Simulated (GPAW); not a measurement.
# GaP (P6_3mc) in GPAW: relaxation of cell and atoms with r2SCAN+D4

Aim: the relaxation of cell and atoms of GaP with r2SCAN+D4.

All numbers are computed with GPAW 26.7.0; they aren't measurements. Logs are shortened: lines on timing, memory, paths and dates and some standing lists are left out, and cuts for length are marked. The log counts tension as positive stress, the text compression.

### Step 1. The structure

Symmetry: P6_3mc, No. 186, hexagonal system. The conventional cell has a = 3.842 Å, b = 3.842 Å, c = 6.333 Å, α = 90.00°, β = 90.00°, γ = 120.00°. Ga (site symmetry 3m) is surrounded by 4 P at 2.36 to 2.37 Å. P (site symmetry 3m) is surrounded by 4 Ga at 2.36 to 2.37 Å.

Measurements of this composition are mostly on another form, of space group No. 216.

### Step 2. Relaxation of cell and atoms, r2SCAN+D4

Input file run.py:

```python
from ase.calculators.mixing import SumCalculator
from ase.filters import FrechetCellFilter
from ase.io import read, write
from ase.optimize import BFGS
from dftd4.ase import DFTD4
from gpaw import GPAW, PW

atoms = read('POSCAR')

calc = GPAW(mode=PW(600),
            xc='MGGA_X_R2SCAN+MGGA_C_R2SCAN',
            kpts={'size': (6, 6, 3), 'gamma': True},
            occupations={'name': 'fermi-dirac', 'width': 0.05},
            nbands=18,
            convergence={'density': 1e-05, 'energy': 1e-05},
            maxiter=150,
            txt='gpaw.txt')
atoms.calc = SumCalculator([calc, DFTD4(method='r2scan')])
opt = BFGS(FrechetCellFilter(atoms), trajectory='relax.traj', logfile='-')
done = opt.run(fmax=0.01, steps=100)
calc.write('gs.gpw')
write('result.traj', atoms)
print('Converged:', done)
print('Cell:', atoms.cell.cellpar().round(4))
print('Volume:', round(atoms.get_volume(), 4))
print(atoms.get_scaled_positions().round(5))
```

Input file POSCAR:

```
GaP
1.0
    3.8417188846      0.0000000000      0.0000000000
   -1.9208594423      3.3270261483      0.0000000000
    0.0000000000      0.0000000000      6.3329327300
Ga P
2 2
Direct
    0.3333333333      0.6666666667      0.0000544900
    0.6666666667      0.3333333333      0.5000544900
    0.3333333333      0.6666666667      0.3739455100
    0.6666666667      0.3333333333      0.8739455100
```

Potentials or basis: GPAW PAW data sets (gpaw-data 1.2.1), pw.

Run with:

```
> OMP_NUM_THREADS=1 python run.py
```

gpaw.txt:

```text
__  _  _
 | _ |_)|_||  |
 |__||  | ||/\| - 26.7.0

Input parameters:
  mode=PW(ecut=600.0),
  convergence={'density': 1e-05, 'energy': 1e-05},
  kpts=MonkhorstPack(size=(6, 6, 3), gamma=True),
  maxiter=150,
  nbands=18,
  occupations=Occupations(name='fermi-dirac', width=0.05),
  xc=XC(name='MGGA_X_R2SCAN+MGGA_C_R2SCAN')

Diagonalizing LCAO Hamiltonian
Converting LCAO to pw mode

            P

            Ga
        P

        Ga

Atoms  # Å, Bohr magnetons
|   | symbol |         x |        y |        z |    initial magnetic moments |
|---|--------|-----------|----------|----------|-----------------------------|
| 0 |     Ga | -0.000000 | 2.218017 | 0.000345 | ( 0.0000,  0.0000,  0.0000) |
| 1 |     Ga |  1.920859 | 1.109009 | 3.166811 | ( 0.0000,  0.0000,  0.0000) |
| 2 |      P | -0.000000 | 2.218017 | 2.368172 | ( 0.0000,  0.0000,  0.0000) |
| 3 |      P |  1.920859 | 1.109009 | 5.534638 | ( 0.0000,  0.0000,  0.0000) |

Unit cell  # Å
| periodic |         x |        y |        z |  lengths |     angles |
|----------|-----------|----------|----------|----------|------------|
|      yes |  3.841719 | 0.000000 | 0.000000 | 3.841719 |  90.000000 |
|      yes | -1.920859 | 3.327026 | 0.000000 | 3.841719 |  90.000000 |
|      yes |  0.000000 | 0.000000 | 6.332933 | 6.332933 | 120.000000 |

Number of symmetries: 6
Symmetry operations  # r_c * U_cc + t_c -> r_c
|   | kind |            matrix            |
|---|------|------------------------------|
| 0 |  σ   |  1, 1, 0,  0,-1, 0,  0, 0, 1 |
| 1 |  E   |  1, 0, 0,  0, 1, 0,  0, 0, 1 |
| 2 |  C3  |  0, 1, 0, -1,-1, 0,  0, 0, 1 |
| 3 |  σ   |  0,-1, 0, -1, 0, 0,  0, 0, 1 |
| 4 |  σ   | -1, 0, 0,  1, 1, 0,  0, 0, 1 |
| 5 |  C3  | -1,-1, 0,  1, 0, 0,  0, 0, 1 |

BZ-sampling:
  Number of BZ points: 108
  Number of IBZ points: 17

  Monkhorst-Pack size: [6, 6, 3]
  Monkhorst-Pack shift: [0.08333333333333333, 0.08333333333333333, 0.0]

K-points  # in reciprocal-cell coordinates
|     |                                coordinates |     weight |
|-----|--------------------------------------------|------------|
|   0 | (  0.00000000,   0.00000000,   0.00000000) | 0.00925926 |
|   1 | (  0.00000000,   0.00000000,   0.33333333) | 0.01851852 |
|   2 | (  0.16666667,   0.00000000,  -0.33333333) | 0.05555556 |
|   3 | (  0.16666667,   0.00000000,   0.00000000) | 0.05555556 |
|   4 | (  0.16666667,   0.00000000,   0.33333333) | 0.05555556 |
|   5 | (  0.33333333,  -0.16666667,   0.00000000) | 0.05555556 |
|   6 | (  0.33333333,  -0.16666667,   0.33333333) | 0.11111111 |
|   7 | (  0.33333333,   0.00000000,  -0.33333333) | 0.05555556 |
|   8 | (  0.33333333,   0.00000000,   0.00000000) | 0.05555556 |
|   9 | (  0.33333333,   0.00000000,   0.33333333) | 0.05555556 |
| ... |                                            |            |
|  16 | (  0.50000000,   0.50000000,   0.33333333) | 0.05555556 |

Plane wave coefficients: 2743
Cutoff: 600.0 eV

Spin-components: 1 (collinear spins)
Bands:           18
Projectors:      20
Spin-degeneracy: 2
Datatype:        complex128

Density:
  Valence electrons: 16.0
  Components: 1
  Grid points: [24 24 36]
  Charge: 0.0  # |e|

Potential:
  Grid points: [24 24 36]

species:
  Ga:
    name:    Gallium
    Z:       31.0
    valence: 3
    core:    28
    charge:  0.0  # [|e|]
    compensation charges:
      type: gauss
      rc: 0.37  # [Å]
      lmax: 2
    cutoffs:
      filter: 2.06  # [Å]
      core: 4.17  # [Å]
    projectors
    | kind |    occ | energy [eV] | rcut [Å] |
    |------|--------|-------------|----------|
    |   4s |  2.000 |      -8.945 |    1.164 |
    |   4p |  1.000 |      -2.580 |    1.164 |
    |    s |        |      18.266 |    1.164 |
    |    p |        |      24.631 |    1.164 |
    |    d |        |       0.000 |    1.164 |
[... 82 lines left out ...]
Energy contributions:
  Kinetic:          40.197712
  Coulomb:         -34.308525
  Zero:             -0.063999
  External:          0.000000
  Xc:              -45.819393
  Entropy:          -0.000000
  Spinorbit:         0.000000
  ----------------------------
  Free energy:     -39.994204
  Extrapolated:    -39.994204

dipole moment: (-0.000027, -0.000046, -12.664326)  # |e|*Ang

Fermi level: 5.729
Eigenvalues  # (at kpt = [0.000, 0.000, 0.000])
| band index |      eig [eV] | occ [0-2] |
|------------|---------------|-----------|
|          0 |        -8.253 |     2.000 |
|          1 |        -6.266 |     2.000 |
|          2 |        -2.079 |     2.000 |
|          3 |         3.559 |     2.000 |
|          4 |         3.559 |     2.000 |
|          5 |         4.663 |     2.000 |
[... 8 lines left out ...]
|         14 |        10.778 |     0.000 |
|         15 |        13.179 |     0.000 |
|        ... |               |           |
|         17 |        13.846 |     0.000 |

Gap: 1.783 eV
Transition (v -> c):
  (s=0, k=0, n=7, [0.00, 0.00, 0.00]) -> (s=0, k=0, n=8, [0.00, 0.00, 0.00])
No difference between direct/indirect transitions

Stress tensor  # eV/Ang^3
|         x |         y |         z |
|-----------|-----------|-----------|
| -0.009484 |  0.000000 |  0.000000 |
| -0.000000 | -0.009484 |  0.000000 |
|  0.000000 |  0.000000 | -0.009233 |

Forces  # eV/Ang
|        x |       y |        z |
|----------|---------|----------|
|  0.00000 | 0.00000 |  0.01038 |  # Ga   0
| -0.00000 | 0.00000 |  0.01038 |  # Ga   1
|  0.00000 | 0.00000 | -0.01032 |  # P    2
| -0.00000 | 0.00000 | -0.01031 |  # P    3

Interpolating wave functions to new cell

            P

            Ga
        P

        Ga

Atoms  # Å, Bohr magnetons
|   | symbol |         x |        y |        z |    initial magnetic moments |
|---|--------|-----------|----------|----------|-----------------------------|
| 0 |     Ga | -0.000000 | 2.218498 | 0.000483 | ( 0.0000,  0.0000,  0.0000) |
| 1 |     Ga |  1.921276 | 1.109249 | 3.167573 | ( 0.0000,  0.0000,  0.0000) |
| 2 |      P | -0.000000 | 2.218498 | 2.368501 | ( 0.0000,  0.0000,  0.0000) |
| 3 |      P |  1.921276 | 1.109249 | 5.535592 | ( 0.0000,  0.0000,  0.0000) |

Unit cell  # Å
| periodic |         x |         y |         z |  lengths |     angles |
|----------|-----------|-----------|-----------|----------|------------|
|      yes |  3.842551 | -0.000000 | -0.000000 | 3.842551 |  90.000000 |
|      yes | -1.921276 |  3.327747 | -0.000000 | 3.842551 |  90.000000 |
|      yes | -0.000000 | -0.000000 |  6.334181 | 6.334181 | 120.000000 |

Number of symmetries: 6
Symmetry operations  # r_c * U_cc + t_c -> r_c
|   | kind |            matrix            |
|---|------|------------------------------|
| 0 |  σ   |  1, 1, 0,  0,-1, 0,  0, 0, 1 |
| 1 |  E   |  1, 0, 0,  0, 1, 0,  0, 0, 1 |
| 2 |  C3  |  0, 1, 0, -1,-1, 0,  0, 0, 1 |
| 3 |  σ   |  0,-1, 0, -1, 0, 0,  0, 0, 1 |
| 4 |  σ   | -1, 0, 0,  1, 1, 0,  0, 0, 1 |
| 5 |  C3  | -1,-1, 0,  1, 0, 0,  0, 0, 1 |

BZ-sampling:
  Number of BZ points: 108
  Number of IBZ points: 17

  Monkhorst-Pack size: [6, 6, 3]
  Monkhorst-Pack shift: [0.08333333333333333, 0.08333333333333333, 0.0]

K-points  # in reciprocal-cell coordinates
|     |                                coordinates |     weight |
|-----|--------------------------------------------|------------|
|   0 | (  0.00000000,   0.00000000,   0.00000000) | 0.00925926 |
|   1 | (  0.00000000,   0.00000000,   0.33333333) | 0.01851852 |
|   2 | (  0.16666667,   0.00000000,  -0.33333333) | 0.05555556 |
|   3 | (  0.16666667,   0.00000000,   0.00000000) | 0.05555556 |
|   4 | (  0.16666667,   0.00000000,   0.33333333) | 0.05555556 |
|   5 | (  0.33333333,  -0.16666667,   0.00000000) | 0.05555556 |
|   6 | (  0.33333333,  -0.16666667,   0.33333333) | 0.11111111 |
|   7 | (  0.33333333,   0.00000000,  -0.33333333) | 0.05555556 |
|   8 | (  0.33333333,   0.00000000,   0.00000000) | 0.05555556 |
|   9 | (  0.33333333,   0.00000000,   0.33333333) | 0.05555556 |
| ... |                                            |            |
|  16 | (  0.50000000,   0.50000000,   0.33333333) | 0.05555556 |

Plane wave coefficients: 2743
Cutoff: 600.0 eV

Spin-components: 1 (collinear spins)
Bands:           18
Projectors:      20
Spin-degeneracy: 2
Datatype:        complex128
[... 593 lines left out ...]
Energy contributions:
  Kinetic:          38.897612
  Coulomb:         -33.225627
  Zero:             -0.063900
  External:          0.000000
  Xc:              -45.605441
  Entropy:          -0.000000
  Spinorbit:         0.000000
  ----------------------------
  Free energy:     -39.997356
  Extrapolated:    -39.997356

dipole moment: (-0.000027, -0.000047, -12.689805)  # |e|*Ang

Fermi level: 5.674
Eigenvalues  # (at kpt = [0.000, 0.000, 0.000])
| band index |      eig [eV] | occ [0-2] |
|------------|---------------|-----------|
|          0 |        -8.266 |     2.000 |
|          1 |        -6.291 |     2.000 |
|          2 |        -2.107 |     2.000 |
|          3 |         3.516 |     2.000 |
|          4 |         3.516 |     2.000 |
|          5 |         4.608 |     2.000 |
[... 8 lines left out ...]
|         14 |        10.724 |     0.000 |
|         15 |        13.126 |     0.000 |
|        ... |               |           |
|         17 |        13.775 |     0.000 |

Gap: 1.768 eV
Transition (v -> c):
  (s=0, k=0, n=7, [0.00, 0.00, 0.00]) -> (s=0, k=0, n=8, [0.00, 0.00, 0.00])
No difference between direct/indirect transitions

Stress tensor  # eV/Ang^3
|         x |         y |         z |
|-----------|-----------|-----------|
| -0.006406 | -0.000000 |  0.000000 |
| -0.000000 | -0.006406 |  0.000000 |
|  0.000000 |  0.000000 | -0.006679 |

Forces  # eV/Ang
|        x |        y |        z |
|----------|----------|----------|
| -0.00000 | -0.00000 | -0.00650 |  # Ga   0
|  0.00000 |  0.00000 | -0.00650 |  # Ga   1
| -0.00000 | -0.00000 |  0.00654 |  # P    2
|  0.00000 |  0.00000 |  0.00654 |  # P    3

# Writing to gs.gpw (mode='')
```

Run time: 5.3 min. Hardware: 1 thread of Intel Xeon at 2.70GHz, shared host; peak memory 0.49 GiB.

Results:

* Free energy: -40.5776 eV
* Relaxed volume: 20.33 Å³/atom
* Relaxed cell: a = 3.848 Å, b = 3.848 Å, c = 6.343 Å, α = 90.00°, β = 90.00°, γ = 120.00°
* Space group after relaxing (to 0.05 Å): P6_3mc (No. 186)
* Energy gained by relaxing: 0.2 meV/atom
* Ionic steps: 4
* Pressure after relaxing: 0.0 GPa
* Largest force after relaxing: 0.007 eV/Å
* Band gap on the k mesh: 1.77 eV, direct
* Dispersion energy per atom: -0.145 eV

Forces on the atoms (eV/Å):
```
Ga   0.000  0.000 -0.007
Ga   0.000  0.000 -0.007
P    0.000  0.000  0.007
P    0.000  0.000  0.007
```

The path:
```
step  energy change (eV)  largest force (eV/Å)  pressure (GPa)  volume (Å³)
   1              0.0000                0.0097            0.47        80.94
   2             -0.0001                0.0062            0.41        81.00
   3             -0.0006                0.0105            0.02        81.33
   4             -0.0006                0.0073            0.01        81.34
```

Final structure:
```
Ga P
1.0
     3.84799    0.00000    0.00000
    -1.92399    3.33245    0.00000
     0.00000    0.00000    6.34280
Ga P
2 2
Cartesian
  0.0000 2.2216 0.0010
  1.9240 1.1108 3.1724
  0.0000 2.2216 2.3712
  1.9240 1.1108 5.5426
```

Caveat: the data sets keep Ga 3d, Li 1s and Be 1s frozen, and some such compounds lay over 1.5 % in volume off other programs; the real-space grid changes only in steps as the cell moves; the PAW data sets were made with another functional, which shifts forces and pressure a little; an odd mesh through Γ misses points on the zone boundary, where band edges often lie. r2SCAN opens gaps a little over a GGA but as a rule still falls short of measured ones.
